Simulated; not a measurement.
In2Au:

```
Au In
1.0
     0.00000    3.25100    3.25100
     3.25100    0.00000    3.25100
     3.25100    3.25100    0.00000
Au In
1 2
Cartesian
  0.0000 0.0000 0.0000
  4.8765 4.8765 4.8765
  1.6255 1.6255 1.6255
```

| Item | Value |
| --- | --- |
| Program | unnamed code |
| Task | relaxation of cell and atoms |
| Functional | PBE |
| Dispersion | D3(BJ) |
| Potentials or basis | built-in PAW |
| Cutoff | 420 eV (not typed: the program's choice for these potentials) |
| k mesh | 7 × 7 × 7 |
| Occupations | fermi-dirac, width 0.05 eV |
| Spin | no spin polarisation |

At the start: volume 22.91 Å³/atom.

Task: Where does the relaxation end?

Result: It ends after 5 steps and the volume is 23.97 Å³/atom (+4.6 %); space group Fm-3m (No. 225, to 0.05 Å).

Step by step:
```csv
step,energy change (eV),largest force (eV/Å),volume (Å³)
1,0.0000,0.0000,68.72
2,-0.0188,0.0000,73.59
3,-0.0263,0.0000,72.00
4,-0.0263,0.0000,71.91
5,-0.0274,0.0000,71.91
```

Final structure:
```
CELL_PARAMETERS angstrom
0.00000 3.30051 3.30051
3.30051 0.00000 3.30051
3.30051 3.30051 0.00000
ATOMIC_POSITIONS crystal
Au 0.00000 0.00000 0.00000
In 0.75000 0.75000 0.75000
In 0.25000 0.25000 0.25000
```

Caveat: the plane-wave basis is chosen anew once the cell has moved, so the energies of steps on either side of that aren't comparable.

Time and hardware: the PBE+D3(BJ) cell relaxation behind this (3 atoms in its input) needed 3.6 s of wall time on 2 threads of Intel Xeon Platinum 8488C (Sapphire Rapids), with a peak memory of 0.45 GiB. Command: `dft run input.yaml --threads 2 --pin off --max-ram 5632MiB --backend cpu --events-out ev --progress --plain --runs-dir out`. The host was shared, so the time is rough. The program was a development build.
